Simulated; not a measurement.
SrAl2H2:

```
CELL_PARAMETERS angstrom
4.52530 0.00000 0.00000
-2.26265 3.91902 0.00000
0.00000 0.00000 4.72140
ATOMIC_POSITIONS crystal
Sr 0.00000 0.00000 0.00000
Al 0.66667 0.33333 0.54110
Al 0.33333 0.66667 0.45890
H 0.66667 0.33333 0.90240
H 0.33333 0.66667 0.09760
```

```yaml
Program: an electronic-structure code
Task: single point
Functional: PBE
Potentials_or_basis: built-in PAW
Cutoff: "420 eV (not typed: the program's choice for these potentials)"
k_mesh: 7 × 7 × 6
Occupations: fermi-dirac, width 0.05 eV
Spin: no spin polarisation
```

On this cell: pressure 0.3 GPa; largest force 0.132 eV/Å; band gap on the k mesh none (metal or under the smearing width).

The same run follows on a disturbed copy (atoms moved at random, drawn with an rms of 0.05 Å):

```xyz
5
Lattice="4.5253 0.0000 0.0000 -2.2626 3.9190 0.0000 0.0000 0.0000 4.7214" Properties=species:S:1:pos:R:3 pbc="T T T"
Sr    0.0015    0.0051    0.0178
Al    2.2245    1.2635    2.6193
Al    0.0131    2.5723    2.1708
H     2.2818    1.2690    4.3343
H    -0.0033    2.5902    0.4995
```

Task: What does the disturbed cell give?

Result: The energy (extrapolated to zero smearing) moves by +5.5 meV/atom; pressure 0.4 GPa; largest force 0.586 eV/Å; band gap on the k mesh none (metal or under the smearing width).

Forces on the atoms (eV/Å):
```
Sr  -0.026 -0.118  0.041
Al   0.357  0.049 -0.233
Al  -0.289  0.057  0.507
H   -0.059  0.020 -0.044
H    0.018 -0.008 -0.270
```

Stress tensor (GPa, compression positive):
```
 0.26 -0.29 -0.06
-0.29  0.26  0.02
-0.06  0.02  0.73
```

Of two timed runs behind this (PBE single point; inputs of 5 atoms), the shorter needed 2.3 s of wall time and the longer 10 s, on 2 threads of Arm Neoverse V1. Launch command: `dft run input.yaml --threads 2 --pin off --max-ram 5120MiB --backend cpu --events-out ev --progress --plain --runs-dir out`. The hosts were shared, so the times are rough. The program was a development build.
